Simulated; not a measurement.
Input and command of a calculation (plane waves; scalar-relativistic PAW potentials unless the input names others):

```yaml
crystal:
  lattice:
    - [1.6587072723, -5.1453562257, 0.0]
    - [1.6587072723, 5.1453562257, 0.0]
    - [0.0, 0.0, 4.1971724467]
  atoms:
    - { symbol: P, position: [0.1052825074, 0.8947174926, 0.9271259311] }
    - { symbol: P, position: [0.6052825074, 0.3947174926, 0.5728740689] }
    - { symbol: P, position: [0.8947174926, 0.1052825074, 0.0728740689] }
    - { symbol: P, position: [0.3947174926, 0.6052825074, 0.4271259311] }
basis:
  ecutwfc: 420
kpoints:
  mp_grid: { grid: [10, 10, 8] }
hamiltonian:
  xc: pbesol
  pseudopotentials: { kind: nc }
scf:
  occupations: { method: gaussian, width: 0.15 }
  max_iter: 75
output:
  forces: true
  eigenvalues: true
  stress: true
magnetization:
  spin_polarized: true
  spin_orbit: true
```

```bash
dft run input.yaml --threads 2 --pin off --max-ram 5120MiB --backend cpu --events-out ev --progress --plain --runs-dir out
```

Q: What will the program do with this input?

A: The program refuses it, because of spin-orbit coupling on scalar files and without noncollinear: true (magnetization: not typed → {"spin_polarized": true, "spin_orbit": true}; hamiltonian.pseudopotentials: not typed → {"kind": "nc"}). Without those keys it is accepted.

Abridged log:
```
Error: 2 input errors — fix all and re-run
  1. inconsistent input (magnetization.spin_orbit, magnetization.noncollinear): true requires noncollinear: true — spin–orbit coupling acts on 2-spinor wavefunctions; set both flags
  2. inconsistent input (magnetization.spin_orbit, hamiltonian.pseudopotentials.kind): true requires a fully-relativistic hamiltonian.pseudopotentials.kind (nc_fr or paw_fr), or kind: all_electron without datasets and paw, which then solves Dirac's equation on LAPW. paw_fr resolves this project's PAW files (source: dft) by j as it reads them
```